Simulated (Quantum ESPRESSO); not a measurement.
NaTiO2:

```
CELL_PARAMETERS angstrom
1.50659 0.86983 5.39905
-1.50659 0.86983 5.39905
0.00000 -1.73966 5.39905
ATOMIC_POSITIONS crystal
Ti 0.50000 0.50000 0.50000
Na 0.00000 0.00000 0.00000
O 0.23620 0.23620 0.23620
O 0.76380 0.76380 0.76380
```

The cell comes from a database or a generator and needn't be the stable form of this composition.

Base run:

```yaml
Program: Quantum ESPRESSO 7.5
Functional: PBEsol
Potentials_or_basis: GBRV 1.5 PBEsol
Cutoff: 612 eV
Density_cutoff: 4898 eV
k_mesh: 8 × 8 × 8
Occupations: fermi-dirac, width 0.05 eV
Spin: no spin polarisation
Hubbard_terms: Ti d U = 6 eV
```

Its results: band gap on the k mesh none (metal or under the smearing width); pressure 1.4 GPa; largest force 0.136 eV/Å.

Question: After a change of settings the same cell gave: band gap on the k mesh none (metal or under the smearing width); pressure -2.0 GPa; largest force 0.006 eV/Å. Which change was it?
A. hubbard terms from Ti d U = 6 eV to Ti d U = 4 eV
B. hubbard terms from Ti d U = 6 eV to none
C. hubbard terms from Ti d U = 6 eV to Ti d U = 2 eV

Answer: C.

Caveats: an odd number of electrons without spin polarisation forces a metal; a magnetic or distorted state may lie lower; U without spin polarisation on a metal has little footing.

Runs at the PBE level aren't shown here.

Time and hardware: 8 timed runs behind this (inputs of 4 atoms) took 2.2 to 2.9 min of wall time each (median 2.8 min), on 2 MPI ranks of Arm Neoverse V2. The hosts were shared with other jobs.
